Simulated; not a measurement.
Runs of the program on AlRh. Symmetry: Pm-3m, No. 221, cubic system. The conventional cell has a = 2.977 Å, b = 2.977 Å, c = 2.977 Å, α = 90.00°, β = 90.00°, γ = 90.00°. Rh (site symmetry m-3m) is surrounded by 8 Al at 2.58 Å. Around Al (site symmetry m-3m) lie 8 Rh at 2.58 Å. The cell comes from a database or a generator and needn't be the stable form of this composition.

```csv
task,level,spin,k mesh,cutoff (eV),atoms under strain,q mesh,points for each segment of the path,gap on the mesh (eV),pressure (GPa),V0 of scaled cells (Å³/atom),B0 (GPa)
elastic constants,PBEsol,off,8 × 8 × 8,420,clamped,-,-,none,-1.0,-,-
phonons,PBEsol,off,8 × 8 × 8,420,-,2 × 2 × 2,8,none,-,-,-
equation of state,LDA,off,9 × 9 × 9,420,-,-,-,-,-,12.81,(b)
equation of state,r2SCAN,off,9 × 9 × 9,500,-,-,-,-,-,13.19,(a)
band structure,PBEsol,"SOC, no magnetisation",9 × 9 × 9,420,-,-,14,none,-1.2,-,-
```

Alike in all rows: potentials or basis built-in PAW; cell as given; smearing fermi-dirac 0.05 eV.

Task: Fill in the values left out.

Result: (a) 215; (b) 226.

Caveats: the PAW data sets come from PBE, with cores solved anew for the run's functional, which leaves a small shift of forces and pressure (some runs); elastic constants of metals need much finer meshes, so these are rough (some runs); the PAW data sets were made with another functional, which shifts forces and pressure a little (some runs).

A k mesh can miss the band edges, and rows without SOC leave out spin-orbit coupling on Rh.

A gap of «none» marks a metal or a gap under the smearing width.

Wall times: PBEsol elastic-constant run (2 atoms), 3.8 s on 2 threads; PBEsol band structure with spin-orbit coupling (2 atoms), 4.5 s on 2 threads; r2SCAN equation of state (2 atoms), 8.9 s on 2 threads; LDA equation of state (2 atoms), 9.2 s on one thread; PBEsol phonon run, 17 s on 2 threads. They ran on AMD EPYC 7R43 (Zen 3) or Intel Xeon at 2.3 GHz. This isn't a like-for-like benchmark. The hosts were shared, so the times are rough. The program was a development build.
